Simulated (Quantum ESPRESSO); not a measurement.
# TlBr (Fm-3m) in Quantum ESPRESSO: reference runs

How does TlBr come out in PBE? The cell is run as given and disturbed.

All numbers are computed with Quantum ESPRESSO 7.5; they aren't measurements. Logs are shortened: lines on timing, memory, paths and dates and some standing lists are left out, and cuts for length are marked.

**1. Starting point**

The structure is cubic, space group Fm-3m (No. 225). The conventional cell has a = 6.684 Å, b = 6.684 Å, c = 6.684 Å, α = 90.00°, β = 90.00°, γ = 90.00°. Tl (site symmetry m-3m) has 6 Br at 3.34 Å as nearest neighbours. Around Br (site symmetry m-3m) lie 6 Tl at 3.34 Å.

The cell comes from a database or a generator and needn't be the stable form of this composition.

**2. Single point, PBE**

Input file pw.in:

```
&CONTROL
  calculation = 'scf'
  prefix = 'pwscf'
  outdir = './tmp'
  pseudo_dir = './pseudo'
  tprnfor = .true.
  tstress = .true.
  disk_io = 'nowf'
/
&SYSTEM
  ibrav = 0
  nat = 2
  ntyp = 2
  ecutwfc = 55
  ecutrho = 440
  nbnd = 16
  occupations = 'smearing'
  smearing = 'fd'
  degauss = 0.00367493
/
&ELECTRONS
  conv_thr = 4d-10
  electron_maxstep = 120
  mixing_beta = 0.5
/
ATOMIC_SPECIES
Tl   204.3800 Tl_pbe_v1.2.uspp.F.UPF
Br    79.9040 br_pbe_v1.4.uspp.F.UPF
CELL_PARAMETERS angstrom
   0.0000000000    3.3420417635    3.3420417635
   3.3420417635    0.0000000000    3.3420417635
   3.3420417635    3.3420417635    0.0000000000
ATOMIC_POSITIONS crystal
Tl     0.0000000000    0.0000000000    0.0000000000
Br     0.5000000000    0.5000000000    0.5000000000
K_POINTS automatic
7 7 7 0 0 0
```

Potentials or basis: SSSP 1.3 efficiency PBE.

Run with:

```bash
OMP_NUM_THREADS=1 pw.x -in pw.in > pw.out
```

pw.out:

```text
This program is part of the open-source Quantum ESPRESSO suite
     for quantum simulation of materials; please cite
[... 9 lines left out ...]
     --------------------
     sticks:   dense  smooth     PW     G-vecs:    dense   smooth      PW
     Sum        2407    1213    361                78343    27725    4477

     Using Slab Decomposition

     bravais-lattice index     =            0
     lattice parameter (alat)  =       8.9315  a.u.
     unit-cell volume          =     503.8047 (a.u.)^3
     number of atoms/cell      =            2
     number of atomic types    =            2
     number of electrons       =        20.00
     number of Kohn-Sham states=           16
     kinetic-energy cutoff     =      55.0000  Ry
     charge density cutoff     =     440.0000  Ry
     scf convergence threshold =      4.0E-10
     mixing beta               =       0.5000
     number of iterations used =            8  plain     mixing
     Exchange-correlation=  SLA  PW   PBX  PBC
                           (   1   4   3   4   0   0   0)

     celldm(1)=   8.931527  celldm(2)=   0.000000  celldm(3)=   0.000000
     celldm(4)=   0.000000  celldm(5)=   0.000000  celldm(6)=   0.000000

     crystal axes: (cart. coord. in units of alat)
               a(1) = (   0.000000   0.707107   0.707107 )
               a(2) = (   0.707107   0.000000   0.707107 )
               a(3) = (   0.707107   0.707107   0.000000 )

     reciprocal axes: (cart. coord. in units 2 pi/alat)
               b(1) = ( -0.707107  0.707107  0.707107 )
               b(2) = (  0.707107 -0.707107  0.707107 )
               b(3) = (  0.707107  0.707107 -0.707107 )

     PseudoPot. # 1 for Tl read from file:
     Tl_pbe_v1.2.uspp.F.UPF
     Pseudo is Ultrasoft + core correction, Zval = 13.0
     Generated by new atomic code, or converted to UPF format
     Using radial grid of  899 points,  6 beta functions with:
                l(1) =   0
                l(2) =   0
                l(3) =   1
                l(4) =   1
                l(5) =   2
                l(6) =   2
     Q(r) pseudized with  6 coefficients,  rinner =    1.100   1.100   1.100
                                                       1.100   1.100

     PseudoPot. # 2 for Br read from file:
     br_pbe_v1.4.uspp.F.UPF
     Pseudo is Ultrasoft + core correction, Zval =  7.0
     Generated by new atomic code, or converted to UPF format
     Using radial grid of  879 points,  6 beta functions with:
                l(1) =   0
                l(2) =   0
                l(3) =   1
                l(4) =   1
                l(5) =   2
                l(6) =   2
     Q(r) pseudized with  8 coefficients,  rinner =    1.100   1.100   1.100
                                                       1.100   1.100

     atomic species   valence    mass     pseudopotential
     Tl               13.00   204.38000     Tl( 1.00)
     Br                7.00    79.90400     Br( 1.00)

     48 Sym. Ops., with inversion, found

   Cartesian axes

     site n.     atom                  positions (alat units)
         1        Tl     tau(   1) = (   0.0000000   0.0000000   0.0000000  )
         2        Br     tau(   2) = (   0.7071068   0.7071068   0.7071068  )

     number of k points=    20  Fermi-Dirac smearing, width (Ry)=  0.0037
                       cart. coord. in units 2pi/alat
        k(    1) = (   0.0000000   0.0000000   0.0000000), wk =   0.0058309
        k(    2) = (   0.1010153   0.1010153  -0.1010153), wk =   0.0466472
        k(    3) = (   0.2020305   0.2020305  -0.2020305), wk =   0.0466472
        k(    4) = (   0.3030458   0.3030458  -0.3030458), wk =   0.0466472
        k(    5) = (   0.2020305  -0.0000000   0.0000000), wk =   0.0349854
        k(    6) = (   0.3030458   0.1010153  -0.1010153), wk =   0.1399417
        k(    7) = (   0.4040610   0.2020305  -0.2020305), wk =   0.1399417
        k(    8) = (  -0.2020305  -0.4040610   0.4040610), wk =   0.1399417
        k(    9) = (  -0.1010153  -0.3030458   0.3030458), wk =   0.1399417
        k(   10) = (  -0.0000000  -0.2020305   0.2020305), wk =   0.0699708
        k(   11) = (   0.4040610  -0.0000000   0.0000000), wk =   0.0349854
        k(   12) = (   0.5050763   0.1010153  -0.1010153), wk =   0.1399417
        k(   13) = (  -0.1010153  -0.5050763   0.5050763), wk =   0.1399417
        k(   14) = (   0.0000000  -0.4040610   0.4040610), wk =   0.0699708
        k(   15) = (   0.6060915  -0.0000000   0.0000000), wk =   0.0349854
        k(   16) = (  -0.0000000  -0.6060915   0.6060915), wk =   0.0699708
        k(   17) = (   0.4040610   0.2020305   0.0000000), wk =   0.1399417
        k(   18) = (  -0.2020305  -0.4040610   0.6060915), wk =   0.2798834
        k(   19) = (  -0.1010153  -0.5050763   0.7071068), wk =   0.1399417
        k(   20) = (   0.0000000  -0.4040610   0.6060915), wk =   0.1399417

     Dense  grid:    78343 G-vectors     FFT dimensions: (  60,  60,  60)

     Smooth grid:    27725 G-vectors     FFT dimensions: (  45,  45,  45)

     Check: negative core charge=   -0.000002

     Initial potential from superposition of free atoms

     starting charge      19.9951, renormalised to      20.0000

     negative rho (up, down):  5.043E-02 0.000E+00
     Starting wfcs are   13 randomized atomic wfcs +    3 random wfcs

     Self-consistent Calculation

     iteration #  1     ecut=    55.00 Ry     beta= 0.50
     Davidson diagonalization with overlap
     ethr =  1.00E-02,  avg # of iterations =  7.5

     Threshold (ethr) on eigenvalues was too large:
     Diagonalizing with lowered threshold

     Davidson diagonalization with overlap
     ethr =  2.80E-04,  avg # of iterations =  5.2

     negative rho (up, down):  5.010E-02 0.000E+00

     total energy              =    -191.92817493 Ry
     estimated scf accuracy    <       0.05521259 Ry

     iteration #  2     ecut=    55.00 Ry     beta= 0.50
     Davidson diagonalization with overlap
     ethr =  2.76E-04,  avg # of iterations =  2.0

     negative rho (up, down):  4.995E-02 0.000E+00

     total energy              =    -191.94231886 Ry
     estimated scf accuracy    <       0.00349733 Ry

     iteration #  3     ecut=    55.00 Ry     beta= 0.50
     Davidson diagonalization with overlap
     ethr =  1.75E-05,  avg # of iterations =  6.7

     negative rho (up, down):  4.969E-02 0.000E+00

     total energy              =    -191.94300422 Ry
     estimated scf accuracy    <       0.00054097 Ry

     iteration #  4     ecut=    55.00 Ry     beta= 0.50
     Davidson diagonalization with overlap
     ethr =  2.70E-06,  avg # of iterations =  4.2

     negative rho (up, down):  4.965E-02 0.000E+00

     total energy              =    -191.94308384 Ry
     estimated scf accuracy    <       0.00003029 Ry

     iteration #  5     ecut=    55.00 Ry     beta= 0.50
     Davidson diagonalization with overlap
     ethr =  1.51E-07,  avg # of iterations =  2.1

     negative rho (up, down):  4.960E-02 0.000E+00

     total energy              =    -191.94309632 Ry
     estimated scf accuracy    <       0.00000260 Ry

     iteration #  6     ecut=    55.00 Ry     beta= 0.50
     Davidson diagonalization with overlap
     ethr =  1.30E-08,  avg # of iterations =  3.8

     negative rho (up, down):  4.962E-02 0.000E+00

     total energy              =    -191.94309870 Ry
     estimated scf accuracy    <       0.00000271 Ry

     iteration #  7     ecut=    55.00 Ry     beta= 0.50
     Davidson diagonalization with overlap
     ethr =  1.30E-08,  avg # of iterations =  2.0

     negative rho (up, down):  4.962E-02 0.000E+00

     total energy              =    -191.94309957 Ry
     estimated scf accuracy    <       0.00000012 Ry

     iteration #  8     ecut=    55.00 Ry     beta= 0.50
     Davidson diagonalization with overlap
     ethr =  5.90E-10,  avg # of iterations =  3.2

     negative rho (up, down):  4.961E-02 0.000E+00

     total energy              =    -191.94309964 Ry
     estimated scf accuracy    <       0.00000014 Ry

     iteration #  9     ecut=    55.00 Ry     beta= 0.50
     Davidson diagonalization with overlap
     ethr =  5.90E-10,  avg # of iterations =  2.0

     negative rho (up, down):  4.962E-02 0.000E+00

     total energy              =    -191.94309969 Ry
     estimated scf accuracy    <          1.5E-09 Ry

     iteration # 10     ecut=    55.00 Ry     beta= 0.50
     Davidson diagonalization with overlap
     ethr =  7.32E-12,  avg # of iterations =  4.8

     negative rho (up, down):  4.962E-02 0.000E+00

     total energy              =    -191.94309970 Ry
     estimated scf accuracy    <          1.3E-09 Ry

     iteration # 11     ecut=    55.00 Ry     beta= 0.50
     Davidson diagonalization with overlap
     ethr =  6.69E-12,  avg # of iterations =  2.0

     negative rho (up, down):  4.962E-02 0.000E+00

     End of self-consistent calculation

          k = 0.0000 0.0000 0.0000 (  3479 PWs)   bands (ev):

    -9.9992  -6.2191  -6.2191  -6.2191  -6.2096  -6.2096  -0.4003   2.1735
     2.1735   2.1735   9.9624   9.9624   9.9624  11.9469  11.9469  11.9469

          k = 0.1010 0.1010-0.1010 (  3494 PWs)   bands (ev):

    -9.9715  -6.2189  -6.2187  -6.2187  -6.2105  -6.2105  -0.6300   2.2003
     2.2003   2.4797   8.7110   9.3946   9.3946  11.7480  12.3061  12.3061

          k = 0.2020 0.2020-0.2020 (  3464 PWs)   bands (ev):

    -9.9079  -6.2303  -6.2303  -6.2189  -6.1994  -6.1994  -1.0397   2.2649
     2.2649   3.1113   7.1433   8.5303   8.5303  11.8554  13.1761  13.1761

          k = 0.3030 0.3030-0.3030 (  3486 PWs)   bands (ev):

    -9.8554  -6.2407  -6.2407  -6.2197  -6.1896  -6.1896  -1.3091   2.3220
     2.3220   3.6754   6.1150   8.0038   8.0038  12.5249  14.4223  14.4223

          k = 0.2020-0.0000 0.0000 (  3491 PWs)   bands (ev):

    -9.9646  -6.2223  -6.2183  -6.2122  -6.2122  -6.2065  -0.6376   2.0795
     2.0795   2.6933   8.1798   9.6510   9.6510  11.1078  12.9738  12.9738

          k = 0.3030 0.1010-0.1010 (  3484 PWs)   bands (ev):

    -9.9182  -6.2236  -6.2199  -6.2157  -6.2028  -6.1967  -0.8771   2.0430
     2.0876   2.9785   7.3176   8.9148   9.1663  11.1824  13.2354  13.8108

          k = 0.4041 0.2020-0.2020 (  3477 PWs)   bands (ev):

    -9.8664  -6.2275  -6.2250  -6.2166  -6.1916  -6.1877  -1.1278   2.0823
     2.1177   3.2027   6.7377   8.3016   8.5046  11.8553  14.0324  14.8930

          k =-0.2020-0.4041 0.4041 (  3462 PWs)   bands (ev):

    -9.8488  -6.2357  -6.2250  -6.2145  -6.1890  -6.1843  -1.2131   1.9442
     2.2548   3.4243   6.4171   8.1043   8.3165  12.8016  13.7728  14.3659

          k =-0.1010-0.3030 0.3030 (  3471 PWs)   bands (ev):

    -9.8794  -6.2344  -6.2231  -6.2159  -6.1997  -6.1863  -1.0937   1.8624
     2.3487   3.3690   6.6818   8.1566   8.7095  12.4229  13.1191  14.4623

          k =-0.0000-0.2020 0.2020 (  3477 PWs)   bands (ev):

    -9.9341  -6.2250  -6.2199  -6.2186  -6.2110  -6.1975  -0.8455   1.9699
     2.3215   2.9305   7.6366   8.6767   9.2141  12.1422  12.3776  13.1094

          k = 0.4041-0.0000 0.0000 (  3495 PWs)   bands (ev):

    -9.9029  -6.2295  -6.1993  -6.1956  -6.1956  -6.1940  -0.7414   1.8602
     1.8602   2.5587   7.5408   9.5262   9.5262  10.2095  13.9994  14.6943

          k = 0.5051 0.1010-0.1010 (  3477 PWs)   bands (ev):

    -9.8734  -6.2286  -6.2054  -6.1917  -6.1850  -6.1653  -0.7373   1.6521
     1.8350   2.2864   7.8719   8.9249   9.2608  10.6589  14.7696  15.4448

          k =-0.1010-0.5051 0.5051 (  3473 PWs)   bands (ev):

    -9.8517  -6.2214  -6.2171  -6.1960  -6.1855  -6.1557  -0.8424   1.3217
     1.9837   2.6793   7.5111   8.7064   8.7241  11.6449  14.4757  14.8126

          k = 0.0000-0.4041 0.4041 (  3464 PWs)   bands (ev):

    -9.8543  -6.2284  -6.2171  -6.2059  -6.1937  -6.1687  -1.0004   1.4117
     2.2140   3.1961   6.8433   8.2533   8.7563  13.1831  13.6809  13.6889

          k = 0.6061-0.0000 0.0000 (  3451 PWs)   bands (ev):

    -9.8712  -6.2351  -6.1935  -6.1812  -6.1812  -6.1251  -0.3183   1.2040
     1.6793   1.6793   8.7172   9.6770   9.6770   9.7443  14.5983  15.4723

          k =-0.0000-0.6061 0.6061 (  3456 PWs)   bands (ev):

    -9.8617  -6.2312  -6.1994  -6.1833  -6.1809  -6.1210  -0.3461   0.9105
     1.7396   1.9750   8.7554   8.9375   9.3956  10.4838  15.1736  15.8403

          k = 0.4041 0.2020 0.0000 (  3489 PWs)   bands (ev):

    -9.8824  -6.2216  -6.2191  -6.2095  -6.1959  -6.1819  -0.9338   1.7199
     2.1212   2.9652   7.1591   8.5709   8.9580  11.5142  14.2517  14.3957

          k =-0.2020-0.4041 0.6061 (  3454 PWs)   bands (ev):

    -9.8535  -6.2255  -6.2139  -6.2073  -6.1872  -6.1680  -0.9675   1.5860
     1.9021   3.0652   7.0725   8.4475   8.7037  12.3074  13.5546  14.9296

          k =-0.1010-0.5051 0.7071 (  3451 PWs)   bands (ev):

    -9.8592  -6.2255  -6.2080  -6.1912  -6.1812  -6.1367  -0.5821   1.2424
     1.5183   2.4809   8.1740   8.8740   8.9518  11.2262  14.5017  15.2083

          k = 0.0000-0.4041 0.6061 (  3460 PWs)   bands (ev):

    -9.8504  -6.2189  -6.2130  -6.2025  -6.1814  -6.1386  -0.6824   1.1727
     1.5354   2.8920   7.6000   8.7758   8.8216  12.1752  13.3701  15.6330

     the Fermi energy is     5.0174 ev

!    total energy              =    -191.94309970 Ry
     estimated scf accuracy    <          1.3E-10 Ry
     smearing contrib. (-TS)   =      -0.00000000 Ry
     internal energy E=F+TS    =    -191.94309970 Ry

     The total energy is F=E-TS. E is the sum of the following terms:
     one-electron contribution =     -41.97975635 Ry
     hartree contribution      =      33.06119299 Ry
     xc contribution           =     -88.19253237 Ry
     ewald contribution        =     -94.83200397 Ry

     convergence has been achieved in  11 iterations

     negative rho (up, down):  4.962E-02 0.000E+00

     Forces acting on atoms (cartesian axes, Ry/au):

     atom    1 type  1   force =     0.00000000   -0.00000000   -0.00000000
     atom    2 type  2   force =    -0.00000000    0.00000000   -0.00000000

     Total force =     0.000000     Total SCF correction =     0.000000

     Computing stress (Cartesian axis) and pressure

     negative rho (up, down):  4.962E-02 0.000E+00
          total   stress  (Ry/bohr**3)                   (kbar)     P=        5.52
   0.00003753  -0.00000000  -0.00000000            5.52       -0.00       -0.00
  -0.00000000   0.00003753  -0.00000000           -0.00        5.52       -0.00
  -0.00000000  -0.00000000   0.00003753           -0.00       -0.00        5.52

=------------------------------------------------------------------------------=
   JOB DONE.
=------------------------------------------------------------------------------=
```

It took 45 s on 1 thread of Arm Neoverse V1, shared host; peak memory 0.32 GiB.

Results:

```
Free energy            : -2611.5189 eV
Pressure               : 0.6 GPa
Band gap on the k mesh : 2.44 eV, direct
```

Caveat: spin-orbit coupling is left out, which as a rule narrows the gap of such compounds by several tenths of an eV; an odd mesh through Γ misses points on the zone boundary, where band edges often lie.

(Part 1 of 2 ends here.)
